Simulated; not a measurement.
## HgTe (Coloradoite): equation of state with r2SCAN

HgTe (Coloradoite):

```
Hg Te
1.0
     0.00000    3.21450    3.21450
     3.21450    0.00000    3.21450
     3.21450    3.21450    0.00000
Hg Te
1 1
Direct
  0.00000 0.00000 0.00000
  0.75000 0.75000 0.75000
```

| Quantity | Value |
| --- | --- |
| Program | unnamed code |
| Task | equation of state |
| Functional | r2SCAN |
| Potentials or basis | built-in PAW |
| Cutoff | 500 eV |
| Density cutoff | 2000 eV |
| k mesh | 7 × 7 × 7 |
| Occupations | fermi-dirac, width 0.05 eV |
| Spin | no spin polarisation |

The equilibrium volume is 35.52 Å³/atom (rough: see the caveat). The bulk modulus is 40 GPa (rough).

Energy against volume, from the lowest point:
```
volume (Å³/atom)  energy (meV/atom)
          31.223              83.99
          31.887              57.43
          32.551              36.65
          33.215              21.05
          33.880              10.06
          34.544               3.20
          35.208               0.00
```

All runs of the series together: 16 s on 2 threads of Intel(R) Xeon(R) 6975P-C (Granite Rapids), with other jobs on the host.

Caveat: the minimum lies near or beyond the end of the volumes run; the PAW data sets were made with another functional, which shifts forces and pressure a little. Spin-orbit coupling is left out, which matters for the levels of Hg, Te.
